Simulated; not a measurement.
Crystal: FeGe2.

```
Ge Fe
1.0
    -2.95956    2.95956    2.45140
     2.95956   -2.95956    2.45140
     2.95956    2.95956   -2.45140
Ge Fe
4 2
Direct
  0.84511 0.34511 0.19021
  0.65489 0.84511 0.50000
  0.34511 0.15489 0.50000
  0.15489 0.65489 0.80979
  0.25000 0.25000 0.00000
  0.75000 0.75000 0.00000
```

The cell is a database's computed one.

* Program: an electronic-structure code
* Task: single point
* Functional: PBE
* Potentials or basis: built-in PAW
* Cutoff: 420 eV (not typed: the program's choice for these potentials)
* k mesh: 7 × 7 × 7
* Occupations: fermi-dirac, width 0.05 eV
* Spin: collinear spin, ferromagnetic start
* Starting moments: [0.0, 0.0, 0.0, 0.0, 3.0, 3.0] μB

On this cell: pressure 0.7 GPa; largest force 0.094 eV/Å; net moment 2.44 μB per cell; site moments Ge -0.04; Fe +1.35 μB; band gap on the k mesh none (metal or under the smearing width).

The same run follows on a disturbed copy (atoms moved at random, drawn with an rms of 0.05 Å):

```xyz
6
Lattice="-2.9596 2.9596 2.4514 2.9596 -2.9596 2.4514 2.9596 2.9596 -2.4514" Properties=species:S:1:pos:R:3 pbc="T T T"
Ge   -0.9510    2.0589    2.4493
Ge    2.0282    0.9463    2.4130
Ge    0.9006    2.0504    0.0380
Ge    3.8678    0.9351   -0.0694
Fe   -0.0311    0.0070    1.1571
Fe   -0.0489   -0.0483    3.6483
```

Q: What changes?

A: The energy (extrapolated to zero smearing) moves by +9.7 meV/atom; pressure 1.1 GPa; largest force 0.737 eV/Å; net moment 2.41 μB per cell; site moments Ge -0.04; Fe +1.33, +1.32 μB; band gap on the k mesh none (metal or under the smearing width).

Forces in eV/Å, atoms in the order of the input:
```
Ge   0.142 -0.177 -0.171
Ge  -0.285 -0.337  0.164
Ge  -0.109 -0.087 -0.429
Ge  -0.096  0.004  0.244
Fe  -0.005  0.020  0.485
Fe   0.352  0.577 -0.292
```

Stress tensor (GPa, compression positive):
```
 0.41  0.17  0.20
 0.17  0.56 -0.03
 0.20 -0.03  2.40
```

Time and hardware: of two timed runs behind this (PBE single point; inputs of 6 atoms), the shorter took 18 s of wall time and the longer 2.3 min, on 2 threads of Arm Neoverse V2. Launch command: `dft run input.yaml --threads 2 --pin off --max-ram 5120MiB --backend cpu --events-out ev --progress --plain --runs-dir out`. The hosts were shared, and the program was a development build.
